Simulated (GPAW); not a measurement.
Runs of GPAW 26.7.0 on BP. It takes space group F-43m (No. 216, cubic). Conventional cell: a = 4.538 Å, b = 4.538 Å, c = 4.538 Å, α = 90.00°, β = 90.00°, γ = 90.00°. Around P (site symmetry -43m) lie 4 B at 1.97 Å. B (site symmetry -43m) is surrounded by 4 P at 1.97 Å. 

```tsv
task	level	potentials or basis	cell	k mesh	cutoff (eV)	smearing	maxiter	band path	band points	kernel	eta	gap on the mesh (eV)	pressure (GPa)
band structure	r2SCAN	GPAW PAW data sets (gpaw-data 1.2.1), pw	as given	10 × 10 × 10	800	fermi-dirac 0.05 eV	150	GXWKGLUWLK,UX	60	-	-	(a)	0.1
single point	LDA	the program's PAW data sets (release 1.2.1) made for this functional, pw	cell strained at random at fixed volume	9 × 8 × 8	600	fermi-dirac 0.05 eV	80	-	-	-	-	0.89	-4.6
optical spectrum	LDA	the program's PAW data sets (release 1.2.1) made for this functional, pw	cell strained at random at fixed volume	9 × 8 × 8	600	fermi-dirac 0.001 eV	150	-	-	RPA	0.2 eV	0.89	-
energy-loss spectrum	LDA	the program's PAW data sets (release 1.2.1) made for this functional, pw	cell strained at random at fixed volume	9 × 8 × 8	600	fermi-dirac 0.001 eV	150	-	-	RPA	0.3 eV	0.89	-
relaxation of cell and atoms	BLYP	PAW data sets generated in the run's folder for this functional, pw	relaxed	10 × 10 × 10	800	fermi-dirac 0.05 eV	150	-	-	-	-	1.56	-0.1
```

Alike in all rows: no spin polarisation.

Estimate the missing entries.

(a) 1.42.

Caveats: an odd mesh through Γ misses points on the zone boundary, where band edges often lie (some runs); the PAW data sets were made with another functional, which shifts forces and pressure a little (some runs); the cutoff is short for stress and forces, so pressures can be off by a GPa or more (some runs); the long-wavelength limit can be off by a per cent or two (some runs); independent-particle spectra lack excitons (some runs); the highest transitions drop out of the frequency grid (some runs); the real-space grid changes only in steps as the cell moves (some runs).

Runs at the PBE level aren't shown here.

Timing: 5 timed runs behind this (inputs of 2 atoms) needed 49 s to 14 min of wall time each (median 2.3 min), on one thread of Arm Neoverse V1. Among them: LDA single point, 49 s; r2SCAN band structure, 81 s; BLYP cell relaxation, 2.3 min. Each time covers all that its run computed. The hosts were shared, so the times are rough.
